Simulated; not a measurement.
# Cs$_{3}$Bi: what symmetry allows forces and stress to be

```
Cs Bi
1.0
     0.00000    4.64911    4.79001
     4.64911    0.00000    4.79001
     4.64911    4.64911    0.00000
Cs Bi
3 1
Direct
  0.26888 0.26888 0.23112
  0.76888 0.76888 0.73112
  0.50766 0.50766 0.49234
  0.95459 0.95459 0.04541
```

Level of theory: DFT PBE, scalar-relativistic, plane waves, PAW.

Cutoff 420 eV; k points 8×8×8 on the computed 4-atom cell (Γ-centred); Gaussian smearing, width 0.05 eV; no spin polarisation.

This distorted cell has space group I4mm, with 8 operations.

Q: Without a calculation: in which directions can each atom feel a force?

A: A force must be left unchanged by every operation that keeps its atom in place, so it lies in the space that those operations leave fixed. Atoms that the group maps onto each other feel forces of one size.
```
atom site symmetry operations at the site equivalent to atom allowed force (Cartesian)
 Cs1           2mm.                       4                   1   along (0.00, 0.00, 1.00)
 Cs2           2mm.                       4                   1   along (0.00, 0.00, 1.00)
 Cs3            4mm                       8                   3   along (0.00, 0.00, 1.00)
 Bi4            4mm                       8                   4   along (0.00, 0.00, 1.00)
```

That leaves 3 independent force components of 12, tied by 1 condition that the forces sum to zero, so 2 remain. A relaxation in this cell that keeps the symmetry moves the atoms in these directions alone.

Q: And the stress tensor?

A: It must be invariant under the point group, which leaves 2 independent components: yz, xz, xy vanish; xx = yy.

Q: Do the computed values obey this?

A: Yes. Forces (eV/Å):
```
Cs1  0.000  0.000 -0.414
Cs2  0.000  0.000 -0.414
Cs3  0.000  0.000  0.162
Bi4  0.000  0.000  0.665
```

Stress (GPa, compression positive, xx yy zz yz xz xy): 1.10 1.10 0.59 0.00 0.00 0.00. The program imposes the same operations on density, forces and stress, so this confirms the analysis and is no independent test of the calculation.

Spin–orbit coupling is left out, which can shift energies with elements as heavy as these.

The PBE single point behind this (4 atoms in its input) took 58 s of wall time on one thread (processor not recorded). The command was `dft run input.yaml --threads 1 --pin off --max-ram 1331MiB --backend cpu --events-out ev --progress --plain --runs-dir out`. The program was a development build.
